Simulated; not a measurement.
## Computed properties of Cd₂SiO₄ (Fddd)

All numbers come from a plane-wave code. No magnetic order and no zero-point or thermal motion.

The cell is a 14-atom cell of Cd₂SiO₄ (Fddd) from a materials database; cell and atoms were relaxed with r2SCAN. Space group Fddd (No. 70), orthorhombic; a = 6.013 Å, b = 9.815 Å, c = 11.870 Å in the conventional setting, 12.51 Å³ an atom. Around Cd lie 6 O at 2.20–2.44 Å; around Si lie 4 O at 1.64 Å; around O lie 1 Si at 1.64 Å and 3 Cd at 2.20–2.44 Å.

```cif
data_structure
_symmetry_space_group_name_H-M 'Fddd:1'
_symmetry_Int_Tables_number 70
_cell_length_a 6.0135
_cell_length_b 9.8146
_cell_length_c 11.8703
_cell_angle_alpha 90.000
_cell_angle_beta 90.000
_cell_angle_gamma 90.000
_cell_volume 700.58
loop_
_atom_site_label
_atom_site_type_symbol
_atom_site_symmetry_multiplicity
_atom_site_Wyckoff_symbol
_atom_site_fract_x
_atom_site_fract_y
_atom_site_fract_z
_atom_site_occupancy
Cd1 Cd 16 f 0.75000 0.06566 0.25000 1
Si1 Si 8 a 0.75000 0.75000 0.25000 1
O1 O 32 h 0.90557 0.85411 0.32379 1
```

Relaxed lattice by functional, symmetry kept:
```
functional  k mesh  a (Å)   b (Å)   c (Å)  volume (Å³/atom)
       PBE   6×6×6  6.107  10.015  11.936             13.04
    r2SCAN   6×6×6  6.013   9.815  11.870             12.51
```

Band edges at fixed r2SCAN geometry:

| level | k mesh | gap (eV) | kind | edges | least direct gap (eV) |
| --- | --- | --- | --- | --- | --- |
| PBE | 6×6×6 | 1.66 | indirect | Z–Γ (0.33) → Γ | 1.76 |
| PBE+SOC | 6×6×6 | 1.66 | indirect | Z–Γ (0.33) → Γ | 1.76 |
| r2SCAN | 6×6×6 | 2.18 | indirect | Z–Γ (0.33) → Γ | 2.29 |
| HSE06 | 4×4×4 | 3.21 | indirect | Z–Γ (0.33) → Γ | 3.32 |
| PBE0 | 4×4×4 | 3.93 | indirect | Z–Γ (0.33) → Γ | 4.04 |

PBE: smearing of 0.02 eV; the others have fixed occupations.
Wave cutoffs: 420 eV, 500 eV (r2SCAN).
Points off the special ones are mesh points or PBE's searched band edges, reused at the other levels.

HSE06 gives an indirect gap of 3.21 eV, from Z–Γ (0.33 of the way from Z) to Γ; the least direct gap is 3.32 eV at Γ. Spin-orbit coupling changes the PBE gap by 0.00 eV, to 1.66 eV.

r2SCAN covers 34 % of the step from PBE to HSE06. For gaps to 0.1 eV, spin-orbit coupling (up to 0.01 eV here) can be left out. All these functionals give a gap of the same kind, indirect.

r2SCAN (ground state on 4×4×4): The clamped-ion dielectric constant comes out as 3.65, 3.55 and 3.82 along x, y and z. Born charges, averaged over directions: Cd +2.43, Si +3.05, O -1.98 e. The program notes that the ground state's band table doesn't vouch for all the bands that the response reads.

Only the levels marked +SOC include spin-orbit coupling.

The meshes of the hybrids are coarse, so their gaps aren't converged to the digits shown.

Time and hardware: 8 timed runs behind this (inputs of 14 atoms) took 9.9 s to 4.3 min of wall time each (median 59 s), on one NVIDIA H100 GPU, with 2 threads of AMD EPYC 7R13 (Zen 3). Among them: PBE band structure, 9.9 s; r2SCAN single point, 20 s; r2SCAN relaxation, 35 s; PBE relaxation, 83 s; HSE06 single point, 2.1 min; PBE0 single point, 4.3 min. Each time covers all that its run computed. The hosts were shared with other jobs. The program was a development build.
